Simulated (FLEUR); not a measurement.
# CrB2 (P6/mmm) in FLEUR: convergence with Kmax

Aim: find how far Kmax must go before the results for CrB2 settle, at PBEsol. This setting moves, with any that are tied to it; all else stays.

Everything below comes from runs of FLEUR MaX-R8.1 (later development tree). Logs are shortened: lines on timing, memory, paths and dates and some standing lists are left out, and cuts for length are marked.

### Step 1. The crystal as given

It takes space group P6/mmm (No. 191, hexagonal). The conventional cell has a = 2.970 Å, b = 2.970 Å, c = 3.070 Å, α = 90.00°, β = 90.00°, γ = 120.00°. Cr (site symmetry 6/mmm) is surrounded by 12 B at 2.30 Å. Around B (site symmetry -6m2) lie 3 B at 1.71 Å.

### Step 2. With Kmax 2.6

Input file inp.xml:

```xml
<?xml version="1.0" encoding="UTF-8" standalone="no"?>
<fleurInput fleurInputVersion="0.39">
   <comment>
      CrB2                                                                                                
   </comment>
   <calculationSetup>
      <cutoffs Kmax="2.6" Gmax="16.5" GmaxXC="16.5" numbands="0"/>
      <scfLoop itmax="60" minDistance="0.00001" maxIterBroyd="15" imix="Anderson" alpha="0.05" precondParam="0.0" spinf="2.0" sdNocoIR="T"/>
      <coreElectrons ctail="T" frcor="F" kcrel="0" coretail_lmax="0"/>
      <xcFunctional name="PBEs" relativisticCorrections="F"/>
      <magnetism jspins="2"/>
      <soc l_soc="F" theta="0.0" phi="0.0" spav="F"/>
      <expertModes spex="0" secvar="F"/>
      <geometryOptimization l_f="T" forcealpha="1.0" forcemix="BFGS" epsdisp="0.0005" epsforce="0.0002"/>
      <ldaU l_linMix="F" mixParam="0.05" spinf="1.0"/>
   </calculationSetup>
   <cell>
      <bzIntegration valenceElectrons="20.0" mode="hist" fermiSmearingEnergy="0.00183747">
         <kPointListSelection listName="default-1"/>
         <!-- k-points included here -->
         <xi:include xmlns:xi="http://www.w3.org/2001/XInclude" href="kpts.xml"> </xi:include>
      </bzIntegration>
      <!-- symmetry operations included here -->
      <xi:include xmlns:xi="http://www.w3.org/2001/XInclude" href="sym.xml"> </xi:include>
      <bulkLattice scale="1.0">
         <bravaisMatrix>
            <row-1>    5.6124865900619998     0.0000000000000000     0.0000000000000000</row-1>
            <row-2>   -2.8062432950309999     4.8605559653180119     0.0000000000000000</row-2>
            <row-3>    0.0000000000000000     0.0000000000000000     5.8014592025219995</row-3>
         </bravaisMatrix>
      </bulkLattice>
   </cell>
   <atomSpecies>
      <species name="Chromium (3.001" element="Cr" atomicNumber="24">
         <mtSphere radius="2.5" gridPoints="837" logIncrement="0.015"/>
         <atomicCutoffs lmax="10" lnonsphr="10"/>
         <electronConfig flipSpins="F">
            <coreConfig>(1s1/2) (2s1/2) (2p1/2) (2p3/2)</coreConfig>
            <valenceConfig>(3s1/2) (3p1/2) (3p3/2) (4s1/2) (3d3/2) (3d5/2)</valenceConfig>
            <stateOccupation state="(4s1/2)" spinUp="0.5" spinDown="0.5"/>
            <stateOccupation state="(3d3/2)" spinUp="1.0005" spinDown="0.9995"/>
            <stateOccupation state="(3d5/2)" spinUp="3.0" spinDown="0.0"/>
         </electronConfig>
         <energyParameters s="4" p="4" d="3" f="4"/>
         <lo type="SCLO" l="0" n="3" eDeriv="0"/>
         <lo type="SCLO" l="1" n="3" eDeriv="0"/>
         <lo type="SCLO" l="1" n="3" eDeriv="1"/>
         <lo type="SCLO" l="2" n="3" eDeriv="2"/>
         <lo type="SCLO" l="3" n="4" eDeriv="2"/>
      </species>
      <species name="Boron (B)" element="B" atomicNumber="5">
         <mtSphere radius="1.49" gridPoints="497" logIncrement="0.02"/>
         <atomicCutoffs lmax="8" lnonsphr="8"/>
         <electronConfig flipSpins="F">
            <coreConfig>(1s1/2)</coreConfig>
            <valenceConfig>(2s1/2) (2p1/2) (2p3/2)</valenceConfig>
            <stateOccupation state="(2p1/2)" spinUp="0.166667" spinDown="0.166667"/>
            <stateOccupation state="(2p3/2)" spinUp="0.333333" spinDown="0.333333"/>
         </electronConfig>
         <energyParameters s="2" p="2" d="3" f="4"/>
         <lo type="SCLO" l="0" n="2" eDeriv="2"/>
         <lo type="SCLO" l="1" n="2" eDeriv="2"/>
         <lo type="SCLO" l="2" n="3" eDeriv="2"/>
      </species>
   </atomSpecies>
   <atomGroups>
      <atomGroup species="Chromium (3.001">
         <relPos label="                   1">.0000000000 .0000000000 .0000000000</relPos>
         <force calculate="T" relaxXYZ="TTT"/>
      </atomGroup>
      <atomGroup species="Boron (B)">
         <relPos label="                   2">-1.000/3.000 1.000/3.000 1.000/2.000</relPos>
         <relPos label="                   3">1.000/3.000 -1.000/3.000 1.000/2.000</relPos>
         <force calculate="T" relaxXYZ="TTT"/>
      </atomGroup>
   </atomGroups>
   <output dos="F" band="F" slice="F">
      <checks vchk="F" cdinf="F"/>
      <bandDOS minEnergy="-.5*Htr" maxEnergy="0.5*Htr" sigma="0.015" storeEVData="T"/>
      <vacuumDOS vacdos="F" integ="F" star="F" nstars="0" locx1="0.0" locy1="0.0" locx2="0.0" locy2="0.0" nstm="0" tworkf="0.0"/>
      <unfoldingBand unfoldBand="F" supercellX="1" supercellY="1" supercellZ="1"/>
      <plotting iplot="0" polar="F">
         <plot TwoD="T" vec1="  1.0  0.0  0.0" vec2="  0.0  1.0  0.0" vec3="  0.0  0.0  1.0" zero="  0.0  0.0  0.0" file="plot"/>
      </plotting>
      <chargeDensitySlicing numkpt="0" minEigenval="0.0" maxEigenval="0.0" nnne="0" pallst="F"/>
      <specialOutput eonly="F"/>
      <moessbauerParams electricFieldGradient="T" isomerShift="T" coreHyperfine="T" valenceHyperfine="T"/>
      <magneticCircularDichroism mcd="F" energyLo="-10.0" energyUp="0.0"/>
   </output>
  <!-- We include the file relax.xml here to enable relaxations (see documentation) -->
  <xi:include xmlns:xi="http://www.w3.org/2001/XInclude" href="relax.xml"> <xi:fallback/> </xi:include>
</fleurInput>
```

Input file crystal.txt:

```
CrB2
&input cartesian=F /
2.9700000000  0.0000000000  0.0000000000
-1.4850000000  2.5720954492  0.0000000000
0.0000000000  0.0000000000  3.0700000000
1.8897261246
1.0 1.0 1.0

3
24 0.0000000000  0.0000000000  0.0000000000 : 3.001
5 0.6666666667  0.3333333333  0.5000000000
5 0.3333333333  0.6666666667  0.5000000000

&kpt div1=8 div2=8 div3=7 gamma=T /
```

Potentials or basis: all-electron, FLAPW.

Run with:

```console
inpgen -f crystal.txt -profile fastHighL
# inp.xml edited to the form shown
fleur_MPI
```

Standard output:

```text
Welcome to FLEUR        (www.flapw.de)
      MaX-Release 8.1          (www.max-centre.eu)

 ========== k-point set info ==========
 Selected k-point list: default-1
 k-point list type: mesh
 8 x 8 x 7
 Number of k points: 40

 ------------Calculation Setup---------------------------
 Number of MPI-tasks      :            1
 Number of PE/node        :            1
 Number of OMP-threads    :            1
 Most efficient MPI parallelization for:
           1           2           4           5           8          10          20          40
 Additional eigenvalue parallelization possible
 Number of basis functions:          164
 Approximate size of matrices (H+S) per k-point:         0.000 GB
 --------------------------------------------------------
Nuclear radius smaller than smallest radial mesh point for atom type 2 -- skipping its core isomer shift
Nuclear radius smaller than smallest radial mesh point for atom type 2 -- skipping its isomer shift
 Iteration:     1   Distance:      50.08802151 me/bohr^3
Nuclear radius smaller than smallest radial mesh point for atom type 2 -- skipping its core isomer shift
Nuclear radius smaller than smallest radial mesh point for atom type 2 -- skipping its isomer shift
 Iteration:     2   Distance:      37.08081023 me/bohr^3
Nuclear radius smaller than smallest radial mesh point for atom type 2 -- skipping its core isomer shift
Nuclear radius smaller than smallest radial mesh point for atom type 2 -- skipping its isomer shift
 Iteration:     3   Distance:      13.43677453 me/bohr^3
Nuclear radius smaller than smallest radial mesh point for atom type 2 -- skipping its core isomer shift
Nuclear radius smaller than smallest radial mesh point for atom type 2 -- skipping its isomer shift
 Iteration:     4   Distance:      11.87928055 me/bohr^3
Nuclear radius smaller than smallest radial mesh point for atom type 2 -- skipping its core isomer shift
Nuclear radius smaller than smallest radial mesh point for atom type 2 -- skipping its isomer shift
 Iteration:     5   Distance:       5.41612145 me/bohr^3
Nuclear radius smaller than smallest radial mesh point for atom type 2 -- skipping its core isomer shift
Nuclear radius smaller than smallest radial mesh point for atom type 2 -- skipping its isomer shift
 Iteration:     6   Distance:       5.45361032 me/bohr^3
Nuclear radius smaller than smallest radial mesh point for atom type 2 -- skipping its core isomer shift
Nuclear radius smaller than smallest radial mesh point for atom type 2 -- skipping its isomer shift
 Iteration:     7   Distance:       2.34668576 me/bohr^3
Nuclear radius smaller than smallest radial mesh point for atom type 2 -- skipping its core isomer shift
Nuclear radius smaller than smallest radial mesh point for atom type 2 -- skipping its isomer shift
 Iteration:     8   Distance:       2.82909196 me/bohr^3
Nuclear radius smaller than smallest radial mesh point for atom type 2 -- skipping its core isomer shift
Nuclear radius smaller than smallest radial mesh point for atom type 2 -- skipping its isomer shift
 Iteration:     9   Distance:       1.31628875 me/bohr^3
Nuclear radius smaller than smallest radial mesh point for atom type 2 -- skipping its core isomer shift
Nuclear radius smaller than smallest radial mesh point for atom type 2 -- skipping its isomer shift
 Iteration:    10   Distance:       1.26022513 me/bohr^3
Nuclear radius smaller than smallest radial mesh point for atom type 2 -- skipping its core isomer shift
Nuclear radius smaller than smallest radial mesh point for atom type 2 -- skipping its isomer shift
 Iteration:    11   Distance:       0.68460706 me/bohr^3
Nuclear radius smaller than smallest radial mesh point for atom type 2 -- skipping its core isomer shift
Nuclear radius smaller than smallest radial mesh point for atom type 2 -- skipping its isomer shift
 Iteration:    12   Distance:       0.84994071 me/bohr^3
Nuclear radius smaller than smallest radial mesh point for atom type 2 -- skipping its core isomer shift
[... 22 lines left out ...]
 Iteration:    20   Distance:       0.20846648 me/bohr^3
Nuclear radius smaller than smallest radial mesh point for atom type 2 -- skipping its core isomer shift
Nuclear radius smaller than smallest radial mesh point for atom type 2 -- skipping its isomer shift
 Iteration:    21   Distance:       0.45920709 me/bohr^3
Nuclear radius smaller than smallest radial mesh point for atom type 2 -- skipping its core isomer shift
Nuclear radius smaller than smallest radial mesh point for atom type 2 -- skipping its isomer shift
 Iteration:    22   Distance:       0.13270152 me/bohr^3
Nuclear radius smaller than smallest radial mesh point for atom type 2 -- skipping its core isomer shift
Nuclear radius smaller than smallest radial mesh point for atom type 2 -- skipping its isomer shift
 Iteration:    23   Distance:       0.17099001 me/bohr^3
Nuclear radius smaller than smallest radial mesh point for atom type 2 -- skipping its core isomer shift
Nuclear radius smaller than smallest radial mesh point for atom type 2 -- skipping its isomer shift
 Iteration:    24   Distance:       0.15501924 me/bohr^3
Nuclear radius smaller than smallest radial mesh point for atom type 2 -- skipping its core isomer shift
Nuclear radius smaller than smallest radial mesh point for atom type 2 -- skipping its isomer shift
 Iteration:    25   Distance:       0.00227375 me/bohr^3
Nuclear radius smaller than smallest radial mesh point for atom type 2 -- skipping its core isomer shift
Nuclear radius smaller than smallest radial mesh point for atom type 2 -- skipping its isomer shift
 Iteration:    26   Distance:       0.01512381 me/bohr^3
Nuclear radius smaller than smallest radial mesh point for atom type 2 -- skipping its core isomer shift
Nuclear radius smaller than smallest radial mesh point for atom type 2 -- skipping its isomer shift
 Iteration:    27   Distance:       0.00512470 me/bohr^3
Nuclear radius smaller than smallest radial mesh point for atom type 2 -- skipping its core isomer shift
Nuclear radius smaller than smallest radial mesh point for atom type 2 -- skipping its isomer shift
 Iteration:    28   Distance:       0.00397060 me/bohr^3
Nuclear radius smaller than smallest radial mesh point for atom type 2 -- skipping its core isomer shift
Nuclear radius smaller than smallest radial mesh point for atom type 2 -- skipping its isomer shift
 Iteration:    29   Distance:       0.00071179 me/bohr^3
Nuclear radius smaller than smallest radial mesh point for atom type 2 -- skipping its core isomer shift
Nuclear radius smaller than smallest radial mesh point for atom type 2 -- skipping its isomer shift
 Iteration:    30   Distance:       0.00069955 me/bohr^3
Nuclear radius smaller than smallest radial mesh point for atom type 2 -- skipping its core isomer shift
Nuclear radius smaller than smallest radial mesh point for atom type 2 -- skipping its isomer shift
 Iteration:    31   Distance:       0.00048730 me/bohr^3
Nuclear radius smaller than smallest radial mesh point for atom type 2 -- skipping its core isomer shift
Nuclear radius smaller than smallest radial mesh point for atom type 2 -- skipping its isomer shift
 Iteration:    32   Distance:       0.00043855 me/bohr^3
Nuclear radius smaller than smallest radial mesh point for atom type 2 -- skipping its core isomer shift
Nuclear radius smaller than smallest radial mesh point for atom type 2 -- skipping its isomer shift
 Iteration:    33   Distance:       0.00023906 me/bohr^3
Nuclear radius smaller than smallest radial mesh point for atom type 2 -- skipping its core isomer shift
Nuclear radius smaller than smallest radial mesh point for atom type 2 -- skipping its isomer shift
 Iteration:    34   Distance:       0.00008946 me/bohr^3
Nuclear radius smaller than smallest radial mesh point for atom type 2 -- skipping its core isomer shift
Nuclear radius smaller than smallest radial mesh point for atom type 2 -- skipping its isomer shift
 Iteration:    35   Distance:       0.00004686 me/bohr^3
Nuclear radius smaller than smallest radial mesh point for atom type 2 -- skipping its core isomer shift
Nuclear radius smaller than smallest radial mesh point for atom type 2 -- skipping its isomer shift
 Iteration:    36   Distance:       0.00001009 me/bohr^3
Nuclear radius smaller than smallest radial mesh point for atom type 2 -- skipping its core isomer shift
Nuclear radius smaller than smallest radial mesh point for atom type 2 -- skipping its isomer shift
 Iteration:    37   Distance:       0.00000242 me/bohr^3
Nuclear radius smaller than smallest radial mesh point for atom type 2 -- skipping its core isomer shift
Nuclear radius smaller than smallest radial mesh point for atom type 2 -- skipping its isomer shift

 ********************************************************************
 Run finished successfully
 Stop message:
   Structural relaxation: Done
 ********************************************************************
```

It took 3.1 min on 1 thread of Arm Neoverse V2, shared host; peak memory 0.08 GiB.

What came out:

```
Free energy                                           : -29912.5646 eV
Band gap on the k mesh                                : none (metal or under the smearing width)
Net moment                                            : 1.19 μB per cell
Site moments                                          : Cr +1.20; B -0.01 μB
Valence electrons inside the program's atomic spheres : Cr 13.41; B 1.29 (radii Cr 2.5, B 1.49 bohr)
```

### Step 3. With Kmax 3

inp.xml: that of step 2 with these lines changed.

```diff
@@ -6,3 +6,3 @@
    <calculationSetup>
-      <cutoffs Kmax="2.6" Gmax="16.5" GmaxXC="16.5" numbands="0"/>
+      <cutoffs Kmax="3.0" Gmax="16.5" GmaxXC="16.5" numbands="0"/>
       <scfLoop itmax="60" minDistance="0.00001" maxIterBroyd="15" imix="Anderson" alpha="0.05" precondParam="0.0" spinf="2.0" sdNocoIR="T"/>
```

crystal.txt is that of step 2.

Potentials or basis: all-electron, FLAPW.

Run with:

```console
inpgen -f crystal.txt -profile fastHighL
# inp.xml edited to the form shown
fleur_MPI
```

Run time: 2.5 min. Hardware: 1 thread of Arm Neoverse V2, shared host; peak memory 0.09 GiB.

Results:

```yaml
Free_energy: -29913.9108 eV
Band_gap_on_the_k_mesh: none (metal or under the smearing width)
Net_moment: 1.04 μB per cell
Site_moments: Cr +1.06; B -0.01 μB
Valence_electrons_inside_the_program's_atomic_spheres: Cr 13.45; B 1.33 (radii Cr 2.5, B 1.49 bohr)
```

### Step 4. With Kmax 3.4

inp.xml: that of step 3 with these lines changed.

```diff
@@ -6,3 +6,3 @@
    <calculationSetup>
-      <cutoffs Kmax="3.0" Gmax="16.5" GmaxXC="16.5" numbands="0"/>
+      <cutoffs Kmax="3.4" Gmax="16.5" GmaxXC="16.5" numbands="0"/>
       <scfLoop itmax="60" minDistance="0.00001" maxIterBroyd="15" imix="Anderson" alpha="0.05" precondParam="0.0" spinf="2.0" sdNocoIR="T"/>
```

crystal.txt is that of step 3.

Run with:

```console
inpgen -f crystal.txt -profile fastHighL
# inp.xml edited to the form shown
fleur_MPI
```

It took 2.7 min on 1 thread of Arm Neoverse V2, shared host; peak memory 0.09 GiB.

Results:

| Quantity | Value |
| --- | --- |
| Free energy | -29914.4551 eV |
| Band gap on the k mesh | none (metal or under the smearing width) |
| Net moment | 1.06 μB per cell |
| Site moments | Cr +1.08; B -0.01 μB |
| Valence electrons inside the program's atomic spheres | Cr 13.46; B 1.35 (radii Cr 2.5, B 1.49 bohr) |

### Step 5. With Kmax 3.8

inp.xml: that of step 4 with these lines changed.

```diff
@@ -6,3 +6,3 @@
    <calculationSetup>
-      <cutoffs Kmax="3.4" Gmax="16.5" GmaxXC="16.5" numbands="0"/>
+      <cutoffs Kmax="3.8" Gmax="16.5" GmaxXC="16.5" numbands="0"/>
       <scfLoop itmax="60" minDistance="0.00001" maxIterBroyd="15" imix="Anderson" alpha="0.05" precondParam="0.0" spinf="2.0" sdNocoIR="T"/>
```

crystal.txt is that of step 4.

Run with:

```console
inpgen -f crystal.txt -profile fastHighL
# inp.xml edited to the form shown
fleur_MPI
```

Run time: 3.1 min. Hardware: 1 thread of Arm Neoverse V2, shared host; peak memory 0.09 GiB.

What came out:

```
Free energy                                           : -29914.6152 eV
Band gap on the k mesh                                : none (metal or under the smearing width)
Net moment                                            : 1.06 μB per cell
Site moments                                          : Cr +1.07; B -0.01 μB
Valence electrons inside the program's atomic spheres : Cr 13.46; B 1.36 (radii Cr 2.5, B 1.49 bohr)
```

### Step 6. With Kmax 4.2

inp.xml: that of step 5 with these lines changed.

```diff
@@ -6,3 +6,3 @@
    <calculationSetup>
-      <cutoffs Kmax="3.8" Gmax="16.5" GmaxXC="16.5" numbands="0"/>
+      <cutoffs Kmax="4.2" Gmax="16.5" GmaxXC="16.5" numbands="0"/>
       <scfLoop itmax="60" minDistance="0.00001" maxIterBroyd="15" imix="Anderson" alpha="0.05" precondParam="0.0" spinf="2.0" sdNocoIR="T"/>
```

crystal.txt is that of step 5.

Potentials or basis: all-electron, FLAPW.

Run with:

```console
inpgen -f crystal.txt -profile fastHighL
# inp.xml edited to the form shown
fleur_MPI
```

Wall time 4.2 min (1 thread of Arm Neoverse V2, shared host); peak memory 0.09 GiB.

Results:

```
Free energy                                           : -29914.6610 eV
Band gap on the k mesh                                : none (metal or under the smearing width)
Net moment                                            : 1.06 μB per cell
Site moments                                          : Cr +1.08; B -0.01 μB
Valence electrons inside the program's atomic spheres : Cr 13.46; B 1.37 (radii Cr 2.5, B 1.49 bohr)
```

### Step 7. With Kmax 4.6

inp.xml: that of step 6 with these lines changed.

```diff
@@ -6,3 +6,3 @@
    <calculationSetup>
-      <cutoffs Kmax="4.2" Gmax="16.5" GmaxXC="16.5" numbands="0"/>
+      <cutoffs Kmax="4.6" Gmax="16.5" GmaxXC="16.5" numbands="0"/>
       <scfLoop itmax="60" minDistance="0.00001" maxIterBroyd="15" imix="Anderson" alpha="0.05" precondParam="0.0" spinf="2.0" sdNocoIR="T"/>
```

crystal.txt is that of step 6.

Run with:

```console
inpgen -f crystal.txt -profile fastHighL
# inp.xml edited to the form shown
fleur_MPI
```

It took 3.8 min on 1 thread of Arm Neoverse V2, shared host; peak memory 0.09 GiB.

What came out:

| Quantity | Value |
| --- | --- |
| Free energy | -29914.6752 eV |
| Band gap on the k mesh | none (metal or under the smearing width) |
| Net moment | 1.06 μB per cell |
| Site moments | Cr +1.08; B -0.01 μB |
| Valence electrons inside the program's atomic spheres | Cr 13.46; B 1.37 (radii Cr 2.5, B 1.49 bohr) |

### Step 8. With Kmax 5

inp.xml: that of step 7 with these lines changed.

```diff
@@ -6,3 +6,3 @@
    <calculationSetup>
-      <cutoffs Kmax="4.6" Gmax="16.5" GmaxXC="16.5" numbands="0"/>
+      <cutoffs Kmax="5.0" Gmax="16.5" GmaxXC="16.5" numbands="0"/>
       <scfLoop itmax="60" minDistance="0.00001" maxIterBroyd="15" imix="Anderson" alpha="0.05" precondParam="0.0" spinf="2.0" sdNocoIR="T"/>
```

crystal.txt is that of step 7.

Run with:

```console
inpgen -f crystal.txt -profile fastHighL
# inp.xml edited to the form shown
fleur_MPI
```

Wall time 5.4 min (1 thread of Arm Neoverse V2, shared host); peak memory 0.09 GiB.

Results:

```yaml
Free_energy: -29914.6795 eV
Band_gap_on_the_k_mesh: none (metal or under the smearing width)
Net_moment: 1.06 μB per cell
Site_moments: Cr +1.08; B -0.01 μB
Valence_electrons_inside_the_program's_atomic_spheres: Cr 13.46; B 1.37 (radii Cr 2.5, B 1.49 bohr)
```

(Continued in part 2 of 2.)
